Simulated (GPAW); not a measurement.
Runs of GPAW 26.7.0 on SiC (Moissanite 3C). The structure is cubic, space group F-43m (No. 216). The conventional cell has a = 4.358 Å, b = 4.358 Å, c = 4.358 Å, α = 90.00°, β = 90.00°, γ = 90.00°. Si (site symmetry -43m) is surrounded by 4 C at 1.89 Å. C (site symmetry -43m) is surrounded by 4 Si at 1.89 Å. 

| task | level | potentials or basis | cell | k mesh | cutoff (eV) | smearing | band path | band points | eigensolver | convergence | displacement | gap on the mesh (eV) | pressure (GPa) |
| --- | --- | --- | --- | --- | --- | --- | --- | --- | --- | --- | --- | --- | --- |
| band structure | TASK | GPAW PAW data sets (gpaw-data 1.2.1), pw | as given | 10 × 10 × 10 | 800 | fermi-dirac 0.05 eV | GXWKGLUWLK,UX | 60 | - | - | - | 2.00 | 8.3 |
| band structure | PBE | GPAW PAW data sets (gpaw-data 1.2.1), pw | as given | 10 × 10 × 10 | 800 | fermi-dirac 0.05 eV | GXWKGLUWLK,UX | 60 | - | - | - | (b) | 4.5 |
| band structure | revTPSS | GPAW PAW data sets (gpaw-data 1.2.1), pw | as given | 10 × 10 × 10 | 800 | fermi-dirac 0.05 eV | GXWKGLUWLK,UX | 80 | davidson | - | - | 1.21 | (a) |
| band structure | AM05 | PAW data sets generated in the run's folder for this functional, pw | as given | 10 × 10 × 10 | 800 | fermi-dirac 0.05 eV | GXWKGLUWLK,UX | 80 | - | - | - | 1.24 | 0.6 |
| Born charges | LDA | PAW data sets generated in the run's folder for this functional, pw | atoms relaxed | 6 × 6 × 6 | 680 | fermi-dirac 0.01 eV | - | - | - | density=1e-06 eigenstates=1e-09 | 0.02 | 1.31 | -3.2 |
| electron localisation function | LDA | PAW data sets generated in the run's folder for this functional, pw | as given | 6 × 6 × 6 | 680 | fermi-dirac 0.01 eV | - | - | - | - | - | 1.31 | -3.2 |
| band structure | optB88-vdW | GPAW PAW data sets (gpaw-data 1.2.1), pw | as given | 10 × 10 × 10 | 800 | fermi-dirac 0.05 eV | GXWKGLUWLK,UX | 60 | - | - | - | (c) | - |

Alike in all rows: no spin polarisation.

Estimate the missing entries.

(a) 1.5; (b) 1.35; (c) 1.54.

Caveats: the PAW data sets were made with another functional, which shifts forces and pressure a little (some runs); the cutoff is short for stress and forces, so pressures can be off by a GPa or more (some runs); the cell is more than 3 GPa from zero pressure, which shifts response properties (some runs); the LO-TO splitting is left out (some runs).

A k mesh can miss the band edges.

Time and hardware: 7 timed runs behind this (inputs of 2 atoms) needed 4.7 s to 1.9 min of wall time each (median 26 s), on one thread of Arm Neoverse V2. For example: optB88-vdW band structure, 21 s; PBE band structure, 21 s; AM05 band structure, 26 s; TASK band structure, 66 s; revTPSS band structure, 88 s. This isn't a like-for-like benchmark. The hosts were shared, so the times are rough.
